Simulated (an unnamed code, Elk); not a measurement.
**Ni L3-edge absorption of MnNi**

```
CELL_PARAMETERS angstrom
2.98000 0.00000 0.00000
0.00000 2.98000 0.00000
0.00000 0.00000 2.98000
ATOMIC_POSITIONS crystal
Mn 0.00000 0.00000 0.00000
Ni 0.50000 0.50000 0.50000
```

Atom numbers follow the list: Mn1, Ni2.

Conventional cell: a = 2.980 Å, b = 2.980 Å, c = 2.980 Å, α = 90.00°, β = 90.00°, γ = 90.00°. Around Mn (atom 1) lie 8 Ni at 2.58 Å. Ni (atom 2) is surrounded by 8 Mn at 2.58 Å.

The geometry is COD entry 1523523, unchecked; take it as a test cell.

Runs of this kind can end on a higher state of the open shell or of the magnetic order, so this needn't be the ground state of the method.

These are results of Elk 11.2.3 with local patches, DFT, PBE, all-electron APW+lo, Dirac cores, scalar-relativistic bands with second-variational spin-orbit coupling, not measurements.

Settings: a Γ-centred 10×10×10 k mesh, Fermi–Dirac smearing of 0.272 eV, R·Kmax = 8 on the mean sphere radius, lmax = 10, spin-polarised from start moments Mn1 up, Ni2 up, magnetisation along z, ending with a spin moment of 4.20 μB in the cell; the unnamed code's LAPW agrees with Elk's plain run of this crystal in finding no gap and within 0.2 μB a magnetic atom in the moment (where the two part, Elk's levels and gaps are left out); second-variational spin–orbit splittings of p shells run somewhat low.

The Ni 2p shell is put among the bands by a local orbital, and Im ε is summed over dipole transitions between independent particles: no core hole and no many-body shifts, Lorentzian width 0.27 eV, then smoothed by a Gaussian of σ = 0.45 eV. The mean is that of the xx, yy and zz components. Energies count from the threshold (the core level to the lowest empty state), 831 eV on the Kohn–Sham scale; measured edges lie higher. Transitions from the deeper spin–orbit partner start 17.4 eV higher and lie outside the range shown. Heights depend on the basis, and the smearing of the occupations adds weight just under the threshold. Peak positions grow less certain, by 1 to 2 eV, past some 12 eV over an onset, and fine ripples come from the finite k mesh.

Intensity scaled to 100 at the maximum of the mean:

```json
{"E − threshold (eV)": "-1.5", "mean": "10"}
{"E − threshold (eV)": "-0.3", "mean": "49"}
{"E − threshold (eV)": "0.8", "mean": "100"}
{"E − threshold (eV)": "1.9", "mean": "69"}
{"E − threshold (eV)": "3.0", "mean": "33"}
{"E − threshold (eV)": "4.1", "mean": "19"}
{"E − threshold (eV)": "5.3", "mean": "15"}
{"E − threshold (eV)": "6.4", "mean": "20"}
{"E − threshold (eV)": "7.5", "mean": "25"}
{"E − threshold (eV)": "8.6", "mean": "22"}
{"E − threshold (eV)": "9.7", "mean": "20"}
{"E − threshold (eV)": "10.8", "mean": "19"}
{"E − threshold (eV)": "12.0", "mean": "19"}
{"E − threshold (eV)": "13.1", "mean": "17"}
{"E − threshold (eV)": "14.2", "mean": "20"}
{"E − threshold (eV)": "15.3", "mean": "26"}
```

(1) List the distinct peaks of the mean spectrum (prominence of 5 units or more within this range), on the full energy grid.

Answers

(1) 0.8 eV (100), 7.7 eV (25).

Wall-clock, with 2 atoms in the input: unnamed code, 67 s, on one thread (processor not recorded). Time covers all that its run computed. The unnamed code was a development build.
